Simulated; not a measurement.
**MgV₂O₆: do the settings matter for the field gradients?**

This input was run with an electronic-structure code:

```yaml
crystal:
  lattice:
    - [5.217042, 0.0, 0.0]
    - [0.0, 4.87264, 0.0]
    - [-0.008212, 0.0, 7.976321]
  atoms:
    - { symbol: Mg, position: [0.689081, 0.436706, 0.748433] }
    - { symbol: Mg, position: [0.310919, 0.936706, 0.251567] }
    - { symbol: V, position: [0.238556, 0.513754, 0.548975] }
    - { symbol: V, position: [0.761444, 0.013754, 0.451025] }
    - { symbol: V, position: [0.76267, 0.95957, 0.979792] }
    - { symbol: V, position: [0.23733, 0.45957, 0.020208] }
    - { symbol: O, position: [0.951501, 0.308593, 0.933733] }
    - { symbol: O, position: [0.048499, 0.808593, 0.066267] }
    - { symbol: O, position: [0.466132, 0.242835, 0.55177] }
    - { symbol: O, position: [0.533868, 0.742835, 0.44823] }
    - { symbol: O, position: [0.5199, 0.740338, 0.065496] }
    - { symbol: O, position: [0.4801, 0.240338, 0.934504] }
    - { symbol: O, position: [0.056809, 0.816525, 0.434789] }
    - { symbol: O, position: [0.943191, 0.316525, 0.565211] }
    - { symbol: O, position: [0.769587, 0.844919, 0.778399] }
    - { symbol: O, position: [0.230413, 0.344919, 0.221601] }
    - { symbol: O, position: [0.276302, 0.625638, 0.745474] }
    - { symbol: O, position: [0.723698, 0.125638, 0.254526] }
kpoints:
  mp_grid: { grid: [4, 4, 3] }
scf:
  occupations: { method: fermi_dirac, width: 0.02 }
hamiltonian:
  xc: pbe
  pseudopotentials: { kind: paw }
  hubbard: { sites: [{ species: V, l: d, u_eff: 4.0 }], double_counting: fll }
output:
  forces: true
  stress: true
  populations: true
  efg:
    quadrupole_moments_barn: { Mg: 0.1994, V: -0.052, O: -0.02558 }
    contact_densities: true
basis:
  ecutwfc: "550 eV"
```

```sh
dft run input.yaml --threads 1 --pin off --max-ram 2560MiB --backend cpu --events-out ev --progress --plain --runs-dir out
```

It converged. Of its output the block on the nuclei alone is shown, without the SCF iterations, energies, forces and stress (one atom of each set):

```
--- PAW observables at the nuclei: V_zz in 10²¹ V/m², potentials from the cell's mean, atoms counted from 1 ---
  atom   1  Mg V_zz =    +0.817496   η = 0.7206   by run symmetry: allowed   C_q = +3.9415 MHz
            electrostatic potential = -1102.431349 V   contact ρ = 7795.998617 e/Å³
  atom   3  V  V_zz =    +4.882320   η = 0.8441   by run symmetry: allowed   C_q = -6.1388 MHz
            electrostatic potential = -2685.723351 V   contact ρ = 66018.590554 e/Å³
  atom   5  V  V_zz =    +4.598678   η = 0.9311   by run symmetry: allowed   C_q = -5.7822 MHz
            electrostatic potential = -2685.670922 V   contact ρ = 66018.613945 e/Å³
  atom   7  O  V_zz =    +5.042465   η = 0.5220   by run symmetry: allowed   C_q = -3.1189 MHz
            electrostatic potential = -622.165523 V   contact ρ = 2157.780562 e/Å³
  atom   9  O  V_zz =    +4.926003   η = 0.1691   by run symmetry: allowed   C_q = -3.0468 MHz
            electrostatic potential = -622.044320 V   contact ρ = 2158.218457 e/Å³
  atom  11  O  V_zz =    +5.098027   η = 0.1805   by run symmetry: allowed   C_q = -3.1532 MHz
            electrostatic potential = -622.173076 V   contact ρ = 2157.898602 e/Å³
  atom  13  O  V_zz =    +5.270251   η = 0.4851   by run symmetry: allowed   C_q = -3.2598 MHz
            electrostatic potential = -622.041784 V   contact ρ = 2157.357947 e/Å³
  atom  15  O  V_zz =    -2.320217   η = 0.8916   by run symmetry: allowed   C_q = +1.4351 MHz
            electrostatic potential = -621.886367 V   contact ρ = 2159.391719 e/Å³
  atom  17  O  V_zz =    +2.389142   η = 0.6226   by run symmetry: allowed   C_q = -1.4777 MHz
            electrostatic potential = -621.712062 V   contact ρ = 2160.403506 e/Å³
```

(1) Can these gradients be trusted, and how do they compare with a run on standard settings?

Results:

(1) As results of these settings, within the limits told below. Against the standard input the change is `hamiltonian.hubbard`: not typed → {sites: [{species: V, l: d, u_eff: 4.0}], double_counting: fll}; `basis.ecutwfc`: not typed → 550 eV. A site carries the number of its first atom; V_zz in 10²¹ V/m².

```
site  atom  V_zz standard  η standard  V_zz here  η here
  Mg     1           0.79        0.76       0.82    0.72
  V3     3           4.97        0.79       4.88    0.84
  V5     5           4.43        0.90       4.60    0.93
  O7     7           4.61        0.42       5.04    0.52
  O9     9           4.33        0.27       4.93    0.17
 O11    11           4.56        0.07       5.10    0.18
 O13    13           4.85        0.40       5.27    0.49
 O15    15          -1.82        0.36      -2.32    0.89
 O17    17           1.69        0.99       2.39    0.62
```

The largest change of V_zz is on O17, from 1.69 to 2.39. The whole tensor moves most on O15, by 1.18 along its most changed direction. In per cent, |V_zz| changes by +3 on Mg, -2 to +4 on V, +9 to +42 on O (all sites that start above 0.5). Where |V_zz| stays above 0.1, η moves most on O15, from 0.36 to 0.89. SCF iterations: 11 and 16.

On the reference run: At this cell the principal stresses reach 6 GPa in size with PBE, which can matter for small gradients. The largest force is 1.2 eV/Å, so the atoms aren't at the calculated equilibrium and relaxing them would move these values.

Cost: of two timed runs behind this (inputs of 18 atoms), the shorter took 66 s of wall time and the longer 2.1 min, on one thread of Arm Neoverse V1. The hosts were shared, and the program was a development build.
